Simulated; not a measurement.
The cell comes from COD entry 1523562, which wasn't checked; take it as a given geometry. The listed cell was then made from it by scaling, straining or moving an atom.

LuPd3: DFT, LDA, PAW with the program's default frozen-core files, scalar-relativistic. What sets it apart from a plain run of this crystal: volume scaled by 0.96.

Command: `dft run input.yaml --threads 1 --pin off --max-ram 4096MiB --backend cpu --events-out ev --progress --plain --runs-dir out` The run took 14 s on 1 thread of AMD EPYC 7R43 64-Core Processor (Zen 3), on a shared host, peak memory 0.53 GiB.

```yaml
crystal:
  lattice:
    - [3.974547379, 0.0, 0.0]
    - [0.0, 3.974547379, 0.0]
    - [0.0, 0.0, 3.974547379]
  atoms:
    - { symbol: Lu, position: [0.0, 0.0, 0.0] }
    - { symbol: Pd, position: [0.0, 0.5, 0.5] }
    - { symbol: Pd, position: [0.5, 0.0, 0.5] }
    - { symbol: Pd, position: [0.5, 0.5, 0.0] }
kpoints:
  mp_grid: { grid: [10, 10, 10] }
scf:
  occupations: { method: fermi_dirac, width: 0.05 }
hamiltonian:
  xc: lda
  pseudopotentials: { kind: paw }
output:
  forces: true
  stress: true
  eigenvalues: true
  efg: { contact_densities: true }
```

Output (standing set-up lines are left out):

```
Crystal: 4 atoms, lattice volume = 62.786 Å³
Basis set: ecut = 420 eV, 1237 PW (Γ)
SCF iter   1: F=—  HF=-35030.470462 eV  |F-HF|=—  |Δ(HF+E_count)|=         —  Δρ=1.30e-2  dr2=1.28e-1  ethr=1.77e-3  ⟨swp⟩=7.0  Hψ=11686  notcnv=0  defer=11
preconditioner: auto → Kerker (q_TF=auto, 2.835 Å⁻¹)  [metal: Δε(μ)=0.016 eV  Ē_g=10.830 eV  σ=0.050 eV  W_gap=0.08  n_scr=26 (ndim 8)  ℏωp=34.1 eV  f_vac=0.000  D(μ)=2.58/eV (n_scr^D=18)]
SCF iter   2: F=—  HF=-35030.448572 eV  |F-HF|=—  |Δ(HF+E_count)|=   2.19e-2  Δρ=5.71e-3  dr2=2.84e-2  ethr=1.62e-4  ⟨swp⟩=2.7  Hψ=5798  notcnv=0  defer=110
SCF iter   3: F=—  HF=-35030.444316 eV  |F-HF|=—  |Δ(HF+E_count)|=   4.26e-3  Δρ=1.35e-3  dr2=2.59e-3  ethr=3.59e-5  ⟨swp⟩=2.2  Hψ=3722  notcnv=0  defer=110
SCF iter   4: F=—  HF=-35030.444217 eV  |F-HF|=—  |Δ(HF+E_count)|=   9.88e-5  Δρ=9.60e-4  dr2=5.43e-4  ethr=3.27e-6  ⟨swp⟩=3.1  Hψ=4874  notcnv=0  defer=110
SCF iter   5: F=—  HF=-35030.443552 eV  |F-HF|=—  |Δ(HF+E_count)|=   6.65e-4  Δρ=4.38e-4  dr2=1.19e-4  ethr=6.87e-7  ⟨swp⟩=3.0  Hψ=5362  notcnv=0  defer=110
SCF iter   6: F=—  HF=-35030.443516 eV  |F-HF|=—  |Δ(HF+E_count)|=   3.58e-5  Δρ=1.37e-4  dr2=1.07e-5  ethr=1.51e-7  ⟨swp⟩=2.4  Hψ=4810  notcnv=0  defer=115
SCF iter   7: F=—  HF=-35030.443512 eV  |F-HF|=—  |Δ(HF+E_count)|=   3.97e-6  Δρ=3.18e-5  dr2=2.84e-7  ethr=1.35e-8  ⟨swp⟩=2.5  Hψ=5369  notcnv=0  defer=117
SCF iter   8: F=-35030.443512 eV  HF=-35030.443512 eV  |F-HF|=2.14e-8  |Δ(HF+E_count)|=   1.71e-7  Δρ=5.37e-6  dr2=2.36e-8  ethr=1.27e-10  ⟨swp⟩=12.0  Hψ=16341  notcnv=0
SCF 1 converged in 8 iterations: F = -35030.443512 eV  dr2 = 2.36e-8
  greatest PAW one-centre occupation: 0.999 electrons in one spin orbital (limit 2), on the Lu atom at site 0 (counted from 0), in its partial waves of l = 0
SCF converged after 8 iterations
Free energy (F): -35030.443512 eV
Harris-Foulkes:  -35030.443512 eV  (|F-HF|=2.14e-8)
Internal energy: -35030.427076 eV  (E = F + TS)
E sigma→0 (E₀):  -35030.435294 eV
Entropy (-TS):   -0.016436 eV (-4.109 meV/atom)
Fermi energy:    20.157359 eV
--- Per-component energies (eV) ---
  E_band       = -214.371224
  E_kinetic    = 1972.810990
  E_local      = -10958.075370  (includes V_loc(G=0)·N_el)
  E_nonlocal   = 1256.202661
  E_hartree    = 4535.001502
  E_xc         = -724.767233
  E_vxc        = -898.873231  (∫ρ·V_xc dr)
  E_paw        = -18007.360409  (= ΣΔE_a)
  E_vpaw       = -656.431937  (= ΣTr[D̂ρ^β])
  E_aug_tail   = 0.000648  (compensation charges beyond the density's cutoff)
  E_ewald      = -13108.600700
  E_core_change = 4.360836  (= ΣΔE_core)
  E_smearing   = -0.016436  (= −TS)
  E_closure    = -0.000000  (closes the sum)
  Σ components = -35030.443512   (vs F -35030.443512, Δ=0.00e0)
--- Forces (eV/Å), atoms counted from 1 ---
  atom   1  Lu     0.00000000    -0.00000000     0.00000000
  atom   2  Pd     0.00000000    -0.00000000    -0.00000000
  atom   3  Pd     0.00000000    -0.00000000     0.00000000
  atom   4  Pd     0.00000000     0.00000000     0.00000000
  max |Σ_I F_I| component: 1.04e-28 eV/Å
--- Stress (GPa, compression-positive) ---
        0.013180      -0.000000       0.000000
        0.000000       0.013180      -0.000000
        0.000000       0.000000       0.013180
  P = ⅓ Tr σ = 0.0132 GPa (0.132 kbar)
--- PAW observables at the nuclei: V_zz in 10²¹ V/m², potentials from the cell's mean, atoms counted from 1 ---
  atom   1  Lu V_zz =    -0.000000   η = 0.0000   by run symmetry: forbidden
            electrostatic potential = -13877.839438 V   contact ρ = 6938689.895052 e/Å³
  atom   2  Pd V_zz =    -8.178124   η = 0.0000   by run symmetry: allowed
            electrostatic potential = -7256.460892 V   contact ρ = 862111.550951 e/Å³
  atom   3  Pd V_zz =    -8.178124   η = 0.0000   by run symmetry: allowed
            electrostatic potential = -7256.460892 V   contact ρ = 862111.550951 e/Å³
  atom   4  Pd V_zz =    -8.178124   η = 0.0000   by run symmetry: allowed
            electrostatic potential = -7256.460892 V   contact ρ = 862111.550951 e/Å³
--- Band table (eV; the first three rows and the last of 56) ---
  k-point 0: bands = ["-63.7501", "-63.7080", "-63.7080", "-34.8919", "-29.6490", "-29.6490", "-29.6490", "-29.5538", "-29.5538", "-29.5538", "-29.3732", "-29.3732", "-29.3732", "-5.6617", "-5.6617", "-5.6617", "13.0198", "15.0078", "15.0078", "15.1067", "15.4317", "15.4317", "15.4317", "16.2794", "16.2794", "16.2794", "16.2929", "16.2929", "16.2929", "16.2977", "17.7506", "17.7506", "17.7506", "19.1704", "19.1704", "19.7761", "20.2457", "20.2457", "20.2457", "23.8156", "23.8156", "23.8156", "24.3952", "24.3952", "27.0292", "27.0292", "27.0292", "31.7035"]
  k-point 1: bands = ["-63.7492", "-63.7089", "-63.7080", "-34.8921", "-29.6461", "-29.6461", "-29.6443", "-29.5547", "-29.5547", "-29.5541", "-29.3779", "-29.3753", "-29.3753", "-5.6722", "-5.6630", "-5.6630", "13.1541", "15.0711", "15.0934", "15.1737", "15.4665", "15.5009", "15.5009", "16.2748", "16.2748", "16.2779", "16.2958", "16.2958", "16.2988", "16.3039", "17.6956", "17.7960", "17.7960", "19.1008", "19.1824", "19.7042", "20.0071", "20.0071", "20.2459", "22.9046", "23.8231", "23.8231", "24.3165", "24.8830", "26.9937", "27.0728", "27.0728", "31.0813"]
  k-point 2: bands = ["-63.7466", "-63.7115", "-63.7080", "-34.8926", "-29.6378", "-29.6378", "-29.6309", "-29.5574", "-29.5574", "-29.5547", "-29.3911", "-29.3809", "-29.3809", "-5.6995", "-5.6664", "-5.6664", "13.5430", "15.2333", "15.3372", "15.3647", "15.5633", "15.7007", "15.7007", "16.2638", "16.2638", "16.2741", "16.3094", "16.3094", "16.3190", "16.3263", "17.5397", "17.9142", "17.9142", "18.9060", "19.2069", "19.4396", "19.4396", "19.4998", "20.2464", "21.5507", "23.6628", "23.6628", "24.1035", "25.1348", "26.9052", "27.4143", "27.4143", "30.1890"]
  k-point 55: bands = ["-63.7219", "-63.7219", "-63.7219", "-34.8882", "-29.6728", "-29.6728", "-29.6728", "-29.6261", "-29.4749", "-29.4749", "-29.4749", "-29.3390", "-29.3390", "-5.7161", "-5.7161", "-5.7161", "15.1165", "15.1662", "15.1662", "15.1662", "16.2656", "16.2835", "16.2835", "16.2835", "16.2961", "16.2961", "16.2961", "17.1298", "17.1298", "17.1298", "17.8691", "17.8691", "17.8691", "18.1368", "18.1368", "19.8927", "19.8927", "19.8927", "20.9373", "21.8381", "21.8381", "21.8381", "23.3064", "23.3064", "23.3064", "26.6315", "26.6315", "29.1768"]
```

Spin polarisation is left out, and whether a magnetic state lies lower isn't shown here.
